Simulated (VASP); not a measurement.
Here is a VASP 6.6.1 calculation.

INCAR

```
  PREC = Accurate
  ENCUT = 520
  EDIFF = 1E-7
  ISMEAR = -1
  SIGMA = 0.05
  LREAL = F
  LASPH = T
  NELM = 80
  ALGO = Normal
  ISIF = 2
  LWAVE = F
  LCHARG = F
  METAGGA = LAK
  LMIXTAU = T
```

Contents of KPOINTS:

```
Automatic mesh
0
Gamma
  4 4 7
```

File POSCAR:

```
CaCl2
1.0
    6.4052384500      0.0000000000      0.0000000000
    0.0000000000      6.4052384500      0.0000000000
    0.0000000000      0.0000000000      4.1843254500
Ca Cl
2 4
Direct
    0.0000000000      0.0000000000      0.0000000000
    0.5000000000      0.5000000000      0.5000000000
    0.1967961300      0.8032038700      0.5000000000
    0.3032038700      0.3032038700      0.0000000000
    0.8032038700      0.1967961300      0.5000000000
    0.6967961300      0.6967961300      0.0000000000
```

KPOINTS_OPT

```
path GXMGZRAZ,XR,MA
15
line-mode
reciprocal
 0.0000000000  0.0000000000  0.0000000000  G
 0.0000000000  0.5000000000  0.0000000000  X

 0.0000000000  0.5000000000  0.0000000000  X
 0.5000000000  0.5000000000  0.0000000000  M

 0.5000000000  0.5000000000  0.0000000000  M
 0.0000000000  0.0000000000  0.0000000000  G

 0.0000000000  0.0000000000  0.0000000000  G
 0.0000000000  0.0000000000  0.5000000000  Z

 0.0000000000  0.0000000000  0.5000000000  Z
 0.0000000000  0.5000000000  0.5000000000  R

 0.0000000000  0.5000000000  0.5000000000  R
 0.5000000000  0.5000000000  0.5000000000  A

 0.5000000000  0.5000000000  0.5000000000  A
 0.0000000000  0.0000000000  0.5000000000  Z

 0.0000000000  0.5000000000  0.0000000000  X
 0.0000000000  0.5000000000  0.5000000000  R

 0.5000000000  0.5000000000  0.0000000000  M
 0.5000000000  0.5000000000  0.5000000000  A
```

Potentials or basis: VASP PAW PBE potentials, release 64 (Ca_sv, Cl).

Run with:

```bash
$ cat potpaw_PBE.64/Ca_sv/POTCAR potpaw_PBE.64/Cl/POTCAR > POTCAR
$ mpirun -np 1 vasp_std > vasp.out
```

Problem. Estimate the largest force.

Solution. 0.037 eV/Å.

Problem. Predict the band gap along the path.

Solution. 6.02 eV, direct.

Problem. Estimate the pressure.

Solution. 0.0 GPa.

Levels at the corners of the path, in eV from the valence-band top:
| point | band 21 | band 22 | band 23 | band 24 | band 25 | band 26 | band 27 | band 28 |
| --- | --- | --- | --- | --- | --- | --- | --- | --- |
| Γ | -0.53 | -0.28 | -0.28 | 0.00 | 6.02 | 6.08 | 6.82 | 7.09 |
| X | -0.85 | -0.85 | -0.32 | -0.32 | 6.44 | 6.44 | 7.40 | 7.41 |
| X | -0.85 | -0.85 | -0.32 | -0.32 | 6.44 | 6.44 | 7.39 | 7.41 |
| M | -0.67 | -0.67 | -0.66 | -0.66 | 6.37 | 6.37 | 7.19 | 7.19 |
| M | -0.67 | -0.67 | -0.66 | -0.66 | 6.37 | 6.37 | 7.19 | 7.19 |
| Γ | -0.53 | -0.28 | -0.28 | 0.00 | 6.02 | 6.08 | 6.82 | 7.13 |
| Γ | -0.53 | -0.28 | -0.28 | 0.00 | 6.02 | 6.08 | 6.82 | 7.12 |
| Z | -0.85 | -0.85 | -0.66 | -0.66 | 7.07 | 7.07 | 7.14 | 7.14 |
| Z | -0.85 | -0.85 | -0.66 | -0.66 | 7.07 | 7.07 | 7.14 | 7.15 |
| R | -0.68 | -0.68 | -0.52 | -0.52 | 6.40 | 6.40 | 7.40 | 7.40 |
| R | -0.68 | -0.68 | -0.52 | -0.52 | 6.40 | 6.40 | 7.40 | 7.41 |
| A | -0.51 | -0.51 | -0.37 | -0.37 | 6.92 | 6.92 | 6.98 | 6.98 |
| A | -0.51 | -0.51 | -0.37 | -0.37 | 6.92 | 6.92 | 6.98 | 6.98 |
| Z | -0.85 | -0.85 | -0.66 | -0.66 | 7.07 | 7.08 | 7.14 | 7.15 |
| X | -0.85 | -0.85 | -0.32 | -0.32 | 6.44 | 6.44 | 7.39 | 7.41 |
| R | -0.68 | -0.68 | -0.52 | -0.52 | 6.40 | 6.40 | 7.40 | 7.41 |
| M | -0.67 | -0.67 | -0.66 | -0.66 | 6.37 | 6.37 | 7.19 | 7.21 |
| A | -0.51 | -0.51 | -0.37 | -0.37 | 6.92 | 6.92 | 6.98 | 6.99 |

Caveat: the PAW data sets were made with another functional, which shifts forces and pressure a little.

The LAK band structure behind this (6 atoms in its input) took 20 min of wall time on one MPI rank of AMD EPYC 9R45 (Zen 5). The host was shared with other jobs, which can slow a run.
